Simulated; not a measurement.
In2S3 (R-3c) from a database structure was put through the program (plane waves). Cell and atoms come from a relaxation with r2SCAN.

Structure:
```
In S
1.0
     3.30154    1.90614    5.90625
    -3.30154    1.90614    5.90625
     0.00000   -3.81229    5.90625
In S
4 6
Direct
  0.85442 0.85442 0.85442
  0.64558 0.64558 0.64558
  0.14558 0.14558 0.14558
  0.35442 0.35442 0.35442
  0.04955 0.75000 0.45045
  0.75000 0.45045 0.04955
  0.45045 0.04955 0.75000
  0.95045 0.25000 0.54955
  0.54955 0.95045 0.25000
  0.25000 0.54955 0.95045
```

The output, standing remarks left out:
```
scf.n_extra_bands = 6 over 44 filled bands (N_el = 88.0): the run solves 50 bands
Pseudopotential: In, paw, valence charge 13, recommended cutoff 420 eV
Pseudopotential: S, paw, valence charge 6, recommended cutoff 420 eV
Crystal: 10 atoms, lattice volume = 223.015 Å³
Basis set: ecut = 420 eV, 4345 PW (Γ)
Symmetry: 12 space group operations
Space group: R-3c (ITA 167)
k-points: 13 of 64
Exchange kernel: α = 0.2500, full range, Wigner–Seitz truncation, v(0) = 20386.4880 eV·Å³, q-mesh 4×4×4
hybrid outer 1: dexx = +6.560e-2 eV, tail = 8.70e-5 eV
hybrid outer 2: dexx = +2.482e-6 eV, tail = 2.34e-8 eV, Δε = 3.70e-3 eV, ΔF = 2.77e-3 eV/Å
NSCF: frozen V_eff on 9 k-points
hybrid SCF converged: 2 outer / 11 inner (+4 warm-up)
Free energy (F): -27826.790383 eV
Fermi energy:    5.771401 eV
--- Forces (eV/Å), atoms counted from 1 ---
  atom   1  In      0.00000      0.00000      0.03084
  atom   2  In      0.00000      0.00000    -0.03084
  atom   3  In      0.00000      0.00000    -0.03084
  atom   4  In      0.00000      0.00000      0.03084
  atom   5  S     -0.01276    -0.02210      0.00000
  atom   6  S     -0.01276      0.02210      0.00000
  atom   7  S       0.02552      0.00000      0.00000
  atom   8  S       0.01276      0.02210      0.00000
  atom   9  S     -0.02552      0.00000      0.00000
  atom  10  S       0.01276    -0.02210      0.00000
--- Stress (GPa, compression-positive) ---
       -0.895703       0.000000       0.000000
        0.000000      -0.895703       0.000000
        0.000000       0.000000      -0.736348
  P = ⅓ Tr σ = -0.8426 GPa (-8.426 kbar)
--- Band table (eV; the first three rows and the last of 13) ---
  k-point 0: bands = […, 5.1828, 5.2645, 5.5453, 5.5453, 5.6110, 5.6110, 7.8647, 9.8134, 10.4842, 12.5629, …]
  k-point 1: bands = […, 4.9765, 5.1459, 5.1635, 5.1880, 5.6340, 5.7714, 9.3878, 9.7297, 10.7815, 11.6706, …]
  k-point 2: bands = […, 4.5535, 4.5535, 4.8044, 4.8044, 5.6482, 5.6482, 9.7383, 9.7383, 10.7271, 10.7271, …]
  k-point 12: bands = […, 4.2883, 4.2883, 5.5280, 5.5280, 5.5280, 5.5280, 9.6385, 9.6385, 11.0616, 11.0616, …]
```

Levels at the listed points, from bands.tsv (eV from the Fermi energy, bands near the gap, counted from 0):
```tsv
# k_distance	band_39	band_40	band_41	band_42	band_43	band_44	band_45	band_46	band_47
# fermi_ev = 5.771401
# [0, 0, 0] at k_distance = 0.000000
# [0.5, 0.5, 0.5] at k_distance = 0.531910
# [0.7638955498, 0.2361044502, 0.5] at k_distance = 1.034132
# [0.5, -0.2361044502, 0.2361044502] at k_distance = 1.456192
# [0.5, 0, 0] at k_distance = 1.905525
# [0.3680522251, -0.3680522251, 0] at k_distance = 2.302219
# [0.6319477749, 0, 0.3680522251] at k_distance = 2.674835
# [0.5, 0, 0.5] at k_distance = 2.925946
# [0, 0.166667, -0.166667] at k_distance = 3.836984
# levels_relative_to = fermi_ev
0.000	-0.507	-0.226	-0.226	-0.160	-0.160	2.093	4.042	4.713	6.791
0.532	-1.483	-0.243	-0.243	-0.243	-0.243	3.867	3.867	5.290	5.290
1.034	-1.080	-0.562	-0.562	-0.287	-0.287	4.264	4.264	4.848	4.848
1.456	-1.080	-0.562	-0.562	-0.287	-0.287	4.264	4.264	4.848	4.848
1.906	-1.218	-0.967	-0.967	-0.123	-0.123	3.967	3.967	4.956	4.956
2.302	-0.726	-0.652	-0.434	-0.418	-0.130	4.136	4.272	4.503	4.887
2.675	-0.726	-0.652	-0.434	-0.418	-0.130	4.136	4.272	4.503	4.887
2.926	-0.999	-0.874	-0.536	-0.149	-0.105	4.433	4.469	4.649	5.374
3.837	-1.068	-0.569	-0.203	-0.173	0.075	3.793	3.908	5.196	5.543
```
In order the rows are Γ, T, H₂, H₀, L, S₀, S₂, F, Γ–S₀ (0.45).

Question: What input produced it? Give the YAML.

Answer:
```yaml
crystal:
  # lattice and atoms as above
kpoints:
  mp_grid: { grid: [4, 4, 4] }
  band_path:
    path:
      - [0.0, 0.0, 0.0]
      - [0.5, 0.5, 0.5]
      - [0.7638955498, 0.2361044502, 0.5]
      - [0.5, -0.2361044502, 0.2361044502]
      - [0.5, 0.0, 0.0]
      - [0.3680522251, -0.3680522251, 0.0]
      - [0.6319477749, 0.0, 0.3680522251]
      - [0.5, 0.0, 0.5]
      - [0.0, 0.166667, -0.166667]
    npoints: 1
hamiltonian:
  xc: pbe0
scf:
  occupations: { method: fixed }
  n_extra_bands: 6
output:
  forces: true
  stress: true
  eigenvalues: true
```
The exchange loop shows exact exchange. A single point prints forces and stress when the output block asks for them. The lines shown narrow the functional down without fixing it; this is the one that was run. This is the file that was run; thresholds and some counts can't be read off the log exactly.

Wall time 120 s on 1 × NVIDIA H100 80GB HBM3 with 2 threads of AMD EPYC 7R13 Processor (Zen 3) (shared host), load about 4.3 per core; peak host memory 3.5 GiB.

Calculated for a static, non-magnetic cell.

No spin-orbit coupling is included; it can move band edges with weight on the heavy atoms by tenths of an eV.

The stress of a hybrid is loosely converged in these runs.
